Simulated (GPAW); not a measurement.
Runs of GPAW 26.7.0 on WC (Qusongite). It takes space group P-6m2 (No. 187, hexagonal). The conventional cell has a = 2.907 Å, b = 2.907 Å, c = 2.837 Å, α = 90.00°, β = 90.00°, γ = 120.00°. W (site symmetry -6m2) is surrounded by 6 C at 2.20 Å. C (site symmetry -6m2) is surrounded by 6 W at 2.20 Å. 

```csv
task,level,potentials or basis,cell,k mesh,optimizer,fmax,max steps,convergence,band path,gap on the mesh (eV),pressure (GPa),relaxed volume (Å³/atom)
relaxation of cell and atoms,r2SCAN+D4,"GPAW PAW data sets (gpaw-data 1.2.1), pw",relaxed,7 × 7 × 7,LBFGS,0.02 eV/Å,60,-,-,none,0.1,10.35
relaxation of cell and atoms,LDA,"the program's PAW data sets (release 1.2.1) made for this functional, pw",relaxed,10 × 10 × 9,LBFGS,0.05 eV/Å,60,density=1e-05 forces=0.0001,-,none,0.1,10.08
band structure,PBEsol,"PAW data sets generated in the run's folder for this functional, pw",as given,10 × 10 × 9,-,-,-,-,"GMKGALHA,LM,KH",-,(a),-
relaxation of cell and atoms,RPBE+D4,"the program's PAW data sets (release 1.2.1) made for this functional, pw",relaxed to 2 GPa,10 × 10 × 9,BFGS,0.02 eV/Å,60,density=1e-05 forces=0.0001,-,none,2.0,-
relaxation of cell and atoms,PBEsol+D3(BJ),"PAW data sets generated in the run's folder for this functional, pw",relaxed,10 × 10 × 9,FIRE,0.02 eV/Å,100,density=1e-05 forces=0.0001,-,none,-0.1,10.10
```

Alike in all rows: no spin polarisation; cutoff (eV) 800; smearing fermi-dirac 0.05 eV.

Q: Estimate the missing entries.

A: (a) -4.0.

Caveats: the real-space grid changes only in steps as the cell moves (some runs); pairwise dispersion overbinds metals, which lowers pressure and volume (some runs); the PAW data sets were made with another functional, which shifts forces and pressure a little (some runs); spin-orbit coupling is left out, which moves the levels of the heavy elements (some runs).

A k mesh can miss the band edges, and the runs leave out spin-orbit coupling on W.

A gap of «none» marks a metal or a gap under the smearing width.

Runs at the PBE level aren't shown here.

Wall times with 2 atoms in the input: PBEsol band structure, 38 s; LDA cell relaxation, 58 s; PBEsol+D3(BJ) cell relaxation, 96 s; RPBE+D4 cell relaxation, 2.3 min; r2SCAN+D4 cell relaxation, 2.6 min. They ran on one thread of various Arm Neoverse and Intel Xeon processors. This isn't a like-for-like benchmark. The hosts were shared with other jobs, which can slow a run.
